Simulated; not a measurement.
Relaxed sheet of GaSe, cell area A = 12.311 Å²:

```
CELL_PARAMETERS angstrom
3.77030 0.00000 0.00000
-1.88515 3.26518 0.00000
0.00000 0.00000 35.59027
ATOMIC_POSITIONS crystal
Se 0.33333 0.66667 0.43246
Ga 0.66667 0.33333 0.46566
Ga 0.66667 0.33333 0.53437
Se 0.33333 0.66667 0.56757
```

The calculation used DFT PBE+D3(BJ), scalar-relativistic, plane waves, PAW. Cutoff 420 eV; k points 9×9×1 on the computed 4-atom cell (Γ-centred); Gaussian smearing, width 0.02 eV; no spin polarisation. No periodic images along c.

Under biaxial strain, atoms relaxed, stress positive in compression; ΔE is the free energy at this smearing, of which the stress is the derivative:

```
strain (%)  σxx (N/m)  σyy (N/m)  ΔE (meV/cell) thickness (Å)
        -2      2.002      2.002          29.41          4.873
        +2     -1.648     -1.648          26.60          4.743
```

**Question.** Which in-plane elastic constants follow from the stresses?

**Answer.** With εxx = εyy = ε the tension along x is (C11 + C12)ε. The central difference gives C11 + C12 = (2.002 − (-1.648))/0.04 = 91.2 N/m and C22 + C12 = 91.2 N/m. The layer modulus for a change of area, (C11 + C22 + 2C12)/4, is 45.6 N/m.

**Question.** Do the energies agree?

**Answer.** The second difference [ΔE(−ε) + ΔE(+ε)]/(A·ε²) = (29.41 + 26.60) meV/(12.311 Å² × 0.0004) × 16.02 N/m per eV/Å² = 182.2 N/m should equal C11 + C22 + 2C12 = 182.5 N/m; they differ by 0.2 %, so the two routes agree. The stress in compression and in tension differ in size because of the third-order constants.

**Question.** The unstrained thickness between the outer atoms is 4.809 Å. How does it respond?

**Answer.** d ln t/dε = (4.743 − 4.873)/(4.809 × 0.04) = -0.68: the sheet thins as it is stretched, as its bonds turn towards the plane.

The GaSe sheet is fairly compliant in its plane, with a layer modulus of 45.6 N/m, because its puckered Ga–Se network can take up strain by changing bond angles as well as bond lengths. A flat, strongly bonded sheet such as graphene lacks this soft route and is much stiffer. The Ga–Ga bonds stand upright, so the thinning must come mainly from the tilted Ga–Se bonds. Rigid Ga–Se bonds at this tilt would, however, thin the sheet far more than the computed response of -0.68, which suggests that bond stretching carries a substantial share of the strain. The larger stress in compression fits the usual anharmonicity of bonds, whose repulsion steepens on shortening while their restoring force weakens on extension. Equal stresses along x and y follow from the hexagonal symmetry, but equibiaxial strain fixes only the sum of C11 and C12, so the Young's modulus, in-plane Poisson ratio and shear stiffness remain undetermined without a uniaxial or shear distortion.

Wall-clock times with 4 atoms in the input, where recorded: PBE+D3(BJ) relaxation (5 runs), 43 to 59 s each on 2 threads; PBE+D3(BJ) cell relaxation (2 runs), 2 to 2.5 min each on 1 to 2 threads. They ran on Arm Neoverse V2 or Intel Xeon at 2.5 GHz (Skylake/Cascade Lake), where recorded. Launch command of the longest: `dft run input.yaml --threads 2 --pin off --max-ram 5120MiB --backend cpu --events-out ev --progress --plain --runs-dir out`. This isn't a like-for-like benchmark. Some hosts were shared, and the program was a development build.
